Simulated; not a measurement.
What DFT gives for MgPd

```
Mg Pd
1.0
     3.19164    0.00000    0.00000
     0.00000    3.19164    0.00000
     0.00000    0.00000    3.19164
Mg Pd
1 1
Direct
  0.00000 0.00000 0.00000
  0.50000 0.50000 0.50000
```

Method: PBE, no spin polarisation; PAW, plane waves to 420 eV, 11×11×11 Γ-centred mesh, fermi-dirac occupations (width 0.1 eV), atoms fixed.

Question: Is the cell too large or too small?

Answer: The pressure is -0.3 GPa (compression positive), so with the atoms held at these fractions the cell is close to zero pressure.

Question: What is the formation energy?

Answer: -0.72 eV an atom against the elements' usual phases (free molecules for gases, crystals otherwise, with no correction for O₂ or N₂), so it is bound against them; other compounds may still compete. Relaxing would lower it.

Question: What do density and ELF say about some of the short contacts?

Answer: Mg–Pd at 2.76 Å: least valence density 0.15 e/Å³ and ELF 0.08 there. Mg–Mg at 3.19 Å: least valence density 0.11 e/Å³ and ELF 0.33 there. Pd–Pd at 3.19 Å: least valence density 0.18 e/Å³ and ELF 0.26 there. These are pseudo-fields; inside the PAW spheres they differ from the all-electron ones.

Question: How is the charge shared?

Answer: Bader charges in e: Mg +1.53, Pd -1.53. In the mean Mg gives up most and Pd takes most.

Question: What happens at the Fermi level?

Answer: It is a metal, with about 0.76 states/eV a cell as the mean within 0.25 eV of the Fermi level.

Origin: a database entry at a rescaled volume.

The run behind this (2 atoms in its input) took 7.7 s (wall time) on one thread (processor not recorded). The program was a development build.
